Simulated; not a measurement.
**Ti5Te4: further runs on the relaxed cell**

An exercise on one series of results from a longer session: the logs are not shown, and one member is left open.

Method: DFT PBE, scalar-relativistic, plane waves, PAW.

## Starting point

Symmetry: I4/m, No. 87, tetragonal system. Conventional cell: a = 10.227 Å, b = 10.227 Å, c = 3.734 Å, α = 90.00°, β = 90.00°, γ = 90.00°. Ti (site symmetry 4/m) has 4 Te at 2.92 Å and 8 Ti at 2.95 Å as nearest neighbours. Around Ti (site symmetry m) lie 5 Te at 2.79 to 2.80 Å and 2 Ti at 2.95 Å. Te (site symmetry m) is surrounded by 6 Ti at 2.79 to 2.92 Å.

Structure file:

```cif
data_structure
_symmetry_space_group_name_H-M 'P 1'
_symmetry_Int_Tables_number 1
_cell_length_a 7.4689
_cell_length_b 7.4689
_cell_length_c 7.4689
_cell_angle_alpha 93.583
_cell_angle_beta 93.583
_cell_angle_gamma 151.048
_cell_volume 195.29
loop_
_atom_site_label
_atom_site_type_symbol
_atom_site_fract_x
_atom_site_fract_y
_atom_site_fract_z
_atom_site_occupancy
Ti1 Ti 0.00000 0.00000 0.00000 1
Ti2 Ti 0.37681 0.31352 0.69034 1
Ti3 Ti 0.31352 0.62319 0.93671 1
Ti4 Ti 0.62319 0.68648 0.30966 1
Ti5 Ti 0.68648 0.37681 0.06329 1
Te1 Te 0.27930 0.05796 0.33726 1
Te2 Te 0.05796 0.72070 0.77865 1
Te3 Te 0.72070 0.94204 0.66274 1
Te4 Te 0.94204 0.27930 0.22135 1
```

This cell was relaxed beforehand with the same method: volume 21.70 Å³/atom, gap on the mesh none (metal).

The first run:

File input.yaml:

```yaml
crystal:
  lattice:
    - [-5.1136497493, 5.1136497493, 1.8670576214]
    - [5.1136497493, -5.1136497493, 1.8670576214]
    - [5.1136497493, 5.1136497493, -1.8670576214]
  atoms:
    - { symbol: Ti, position: [0.0, 0.0, 0.0] }
    - { symbol: Ti, position: [0.3768144462, 0.3135235642, 0.6903380104] }
    - { symbol: Ti, position: [0.3135235642, 0.6231855538, 0.936709118] }
    - { symbol: Ti, position: [0.6231855538, 0.6864764358, 0.3096619896] }
    - { symbol: Ti, position: [0.6864764358, 0.3768144462, 0.063290882] }
    - { symbol: Te, position: [0.2793045551, 0.0579565214, 0.3372610765] }
    - { symbol: Te, position: [0.0579565214, 0.7206954449, 0.7786519662] }
    - { symbol: Te, position: [0.7206954449, 0.9420434786, 0.6627389235] }
    - { symbol: Te, position: [0.9420434786, 0.2793045551, 0.2213480338] }
basis:
  ecutwfc: 420
kpoints:
  mp_grid: { grid: [10, 10, 10] }
hamiltonian:
  xc: pbesol
scf:
  occupations: { method: gaussian, width: 0.1 }
output:
  forces: true
  stress: true
  eigenvalues: true
relax:
  adjacent_minimum: "off"
  f_tol: 0.005
  max_steps: 50
  cell: { stress_tol: 0.05 }
```

Command:

```console
dft run input.yaml --threads 8 --pin off --max-ram 22528MiB --backend cpu --events-out ev --progress --plain --runs-dir out
```

Steps of the session up to this table: The cell under PBEsol; The cell under LDA; Relaxing with PBE+D3(BJ).

One of the session's tables, all rows but one given; the rest of the session is left out.

It belongs to the step «One structure, several functionals». 

| functional | a (Å) | b (Å) | c (Å) | volume (Å³/atom) |
| --- | --- | --- | --- | --- |
| PBE | 7.469 | 7.469 | 7.469 | 21.70 |
| PBEsol | 7.359 | 7.359 | 7.359 | 20.65 |
| LDA | ? | ? | ? | ? |
| PBE+D3(BJ) | 7.325 | 7.325 | 7.325 | 20.41 |

Estimate the missing values for LDA.

**Answer.** a (Å): 7.294; b (Å): 7.294; c (Å): 7.294; volume (Å³/atom): 20.11. In the column «a (Å)» it is the lowest.

Wall times with 9 atoms in the input, where recorded: LDA cell relaxation, 5.5 min; PBE+D3(BJ) cell relaxation, 5.6 min; PBE cell relaxation, 6.2 min; PBEsol cell relaxation, 6.5 min. They ran on 8 threads (processor not recorded). This isn't a like-for-like benchmark. The program was a development build.
